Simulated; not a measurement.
## Structures of PbSe2: which is lowest?

Plane-wave DFT with scalar-relativistic PAW potentials, cutoff 500 eV, Γ-centred meshes chosen by cell and gap, Gaussian smearing with energies taken to zero width. Every cell was relaxed (cell and atoms) in a run of its own, within the symmetry of its start. Functional: r2SCAN.

Relaxed structures (starts from databases or built by putting these elements on another compound's sites):
A. I4/mmm, 3 atoms in the computed cell, a = 4.145 Å, c = 10.409 Å; sites (symmetry × multiplicity) Pb 4/mmm × 2, Se 4mm × 4; start: built
B. Ama2, 12 atoms in the computed cell, a = 11.686 Å, b = 12.030 Å, c = 6.430 Å; sites (symmetry × multiplicity) Pb 1 × 8, Se ..2 × 4 + 1 × 8 + m.. × 4; start: built
C. P6_322, 12 atoms in the computed cell, a = 6.776 Å, c = 14.206 Å; sites (symmetry × multiplicity) Pb 3.. × 4, Se .2. × 6 + 3.2 × 2; start: built
D. I-42d, 6 atoms in the computed cell, a = 5.899 Å, c = 11.490 Å; sites (symmetry × multiplicity) Pb -4.. × 4, Se .2. × 8; start: built

Problem. Rank them by energy. Could pressure change the order?

Solution.
```tsv
structure	group	E − E(lowest) (meV/atom)	V (Å³/atom)	gap on mesh (eV)
A	I4/mmm	0.0	29.81	0.44
D	I-42d	172	33.32	0.53
B	Ama2	199	37.67	0.60
C	P6_322	361	47.07	0.00
```

A is lowest, 172 meV/atom under D. The lowest is also the densest of these, so pressure wouldn't bring one of the others in at first order. Other structures may lie lower than all of these, and vibrations aren't counted.

Spin-orbit coupling is left out, which matters for the bands of heavy elements. For Tl, Pb and Bi spin-orbit coupling shifts energies too.

Run times: 4 timed runs behind this (r2SCAN cell relaxation; inputs of 3 to 12 atoms) needed 2 to 14 min of wall time each, on 1 to 2 threads of various Arm Neoverse and Intel Xeon processors. Launch command of the longest: `dft run input.yaml --threads 2 --pin off --max-ram 5120MiB --backend cpu --events-out ev --progress --plain --runs-dir out`. The hosts were shared with other jobs. The program was a development build.
